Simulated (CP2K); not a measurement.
Runs of CP2K 2026.2 on Ge. The structure is cubic, space group Fd-3m (No. 227). The conventional cell has a = 5.658 Å, b = 5.658 Å, c = 5.658 Å, α = 90.00°, β = 90.00°, γ = 90.00°. Ge (site symmetry -43m) has 4 Ge at 2.45 Å as nearest neighbours. 

| task | level | cell | NGRIDS | EXTRAPOLATION | optimiser | most steps | KEEP_SPACE_GROUP | gap on the mesh (eV) | pressure (GPa) | relaxed volume (Å³/atom) |
| --- | --- | --- | --- | --- | --- | --- | --- | --- | --- | --- |
| relaxation of cell and atoms | PBEsol | relaxed | 4 | USE_PREV_P | BFGS | 40 | yes | none | 0.0 | (a) |
| relaxation of cell and atoms | RPBE | relaxed | 5 | USE_PREV_P | BFGS | 40 | yes | none | 0.0 | 24.17 |
| band structure | revPBE | as given | 4 | - | - | - | - | none | 4.2 | - |
| band structure | RPBE | as given | 5 | - | - | - | - | none | 4.3 | - |

Alike in all rows: potentials or basis POTENTIAL_UZH Ge GTH-PBE-q4; TZVP-MOLOPT-PBE-GTH basis; no spin polarisation; k mesh 8 × 8 × 8; smearing fermi-dirac 0.05 eV.

Q: Estimate the missing entries.

A: (a) 23.77.

Caveats: the potentials were made for another functional, which shifts forces and pressure; the basis of atomic orbitals isn't converged, which shifts pressures, moduli and gaps; the run breaks the cell's symmetry a little (some runs).

A k mesh can miss the band edges, and the runs leave out spin-orbit coupling on Ge.

A gap of «none» marks a metal or a gap under the smearing width.

Wall times with 2 atoms in the input: revPBE band structure, 10 s; RPBE band structure, 10 s; PBEsol cell relaxation, 44 s; RPBE cell relaxation, 49 s. They ran on one thread of AMD EPYC 9R45 (Zen 5). Launch command of the longest: `OMP_NUM_THREADS=1 cp2k.psmp -i ge_vcrelax.inp -o ge_vcrelax.out`. Each time covers all that its run computed. The hosts were shared with other jobs, which can slow a run.
